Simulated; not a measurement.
**Convergence notes, G0W0 on Cs2O2 (Immm)**

A 4-atom cell of Cs2O2 (Immm) from a materials database, relaxed with r2SCAN; one-shot G0W0 without spin-orbit coupling. The values are computed, spin-unpolarised, and not measurements.

```
CELL_PARAMETERS angstrom
-2.15795 3.22788 3.77416
2.15795 -3.22788 3.77416
2.15795 3.22788 -3.77416
ATOMIC_POSITIONS crystal
Cs 0.25415 0.25415 0.00000
Cs 0.74585 0.74585 0.00000
O 0.61592 0.00000 0.61592
O 0.38408 0.00000 0.38408
```

Gaps are read over the mesh points alone. G0W0 values are finite-basis, finite-mesh values.

| start | potentials | frequency model | mesh | empty bands | screening cutoff (eV) | Kohn-Sham gap (eV) | G0W0 gap (eV) | rough cost |
| --- | --- | --- | --- | --- | --- | --- | --- | --- |
| r2SCAN | PAW | contour deformation | 4×4×4 | 170 | 80 | 2.28 | 3.17 | 2.2 core-minutes |
| r2SCAN | PAW | contour deformation | 4×4×4 | 395 | 140 | 2.28 | 3.35 | 8 core-minutes |
| r2SCAN | PAW | contour deformation | 4×4×4 | 726 | 210 | 2.28 | 3.50 | 30 core-minutes |
| HSE06 | PAW | contour deformation | 4×4×4 | 395 | 140 | 3.22 | 3.85 | 16 core-minutes |
| LDA | PAW | contour deformation | 4×4×4 | 395 | 140 | 1.60 | 3.25 | 7 core-minutes |
| PBE | PAW | contour deformation | 4×4×4 | 395 | 140 | 1.88 | 3.18 | 7 core-minutes |
| r2SCAN | PAW | Godby-Needs pole | 4×4×4 | 395 | 140 | 2.28 | 3.26 | 14 core-minutes |
| r2SCAN | PAW | contour deformation | 6×6×6 | 170 | 80 | 2.21 | 3.17 | 19 core-minutes |

Over the mesh points the r2SCAN gap of 2.28 eV becomes a quasiparticle gap of 3.50 eV (direct at Γ), a change of +1.22 eV. Renormalisation factors Z lie between 0.73 and 0.85.

Raising bands and cutoff together moves the gap by +0.18 eV (80 to 140 eV), then +0.15 eV (140 to 210 eV); the last step is still large, so the basis limit isn't reached. Starting from HSE06 (3.22 eV against r2SCAN's 2.28 eV) gives 3.85 eV, +0.50 eV from G0W0@r2SCAN at the same screening cutoff. Starting from LDA (1.60 eV against r2SCAN's 2.28 eV) gives 3.25 eV, -0.10 eV from G0W0@r2SCAN at the same screening cutoff. Starting from PBE (1.88 eV against r2SCAN's 2.28 eV) gives 3.18 eV, -0.17 eV from G0W0@r2SCAN at the same screening cutoff. The Godby-Needs plasmon pole differs from contour deformation by -0.09 eV. A 6×6×6 mesh in place of 4×4×4 changes the opening over r2SCAN by +0.07 eV (the gap on the mesh by 0.00 eV, the r2SCAN gap by -0.07 eV). r2SCAN runs take a wave cutoff of 500 eV.

Hardware for the timed runs behind this: 2 threads of Intel Xeon Platinum 8375C (Ice Lake). The hosts were shared, and the program was a development build.
